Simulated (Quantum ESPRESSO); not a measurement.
**GdTe: equation of state with PBE**

The system is GdTe.

```xyz
2
Lattice="0.0000 3.1129 3.1129 3.1129 0.0000 3.1129 3.1129 3.1129 0.0000" Properties=species:S:1:pos:R:3 pbc="T T T"
Gd    0.0000    0.0000    0.0000
Te    3.1129    3.1129    3.1129
```

The cell comes from a database or a generator and needn't be the stable form of this composition.

* Program: Quantum ESPRESSO 7.5
* Task: equation of state
* Functional: PBE
* Potentials or basis: SSSP 1.3 efficiency PBE
* Cutoff: 748 eV
* Density cutoff: 5987 eV
* k mesh: 7 × 7 × 7
* Occupations: fermi-dirac, width 0.05 eV
* Spin: collinear spin, ferromagnetic start
* Starting moments: [7.0, 0.0] μB
* Mixing beta: 0.3
* Most SCF iterations: 120
* SCF threshold: 4e-10 Ry

```yaml
Equilibrium_volume: 30.58 Å³/atom
Bulk_modulus: 54 GPa
Pressure_derivative_of_the_bulk_modulus: 4.7
```

Energy against volume, from the lowest point:
```tsv
volume (Å³/atom)	energy (meV/atom)
28.355	31.16
28.959	15.79
29.562	5.85
30.165	0.75
30.769	0.00
31.372	3.13
31.975	9.72
```

All runs of the series together: 19 min on 1 thread of Arm Neoverse V2 (shared host).

Caveat: without U or exact exchange the f levels are misplaced, which can close gaps and shift moments and volumes. The state reached can hang on the start; a lower one may exist.
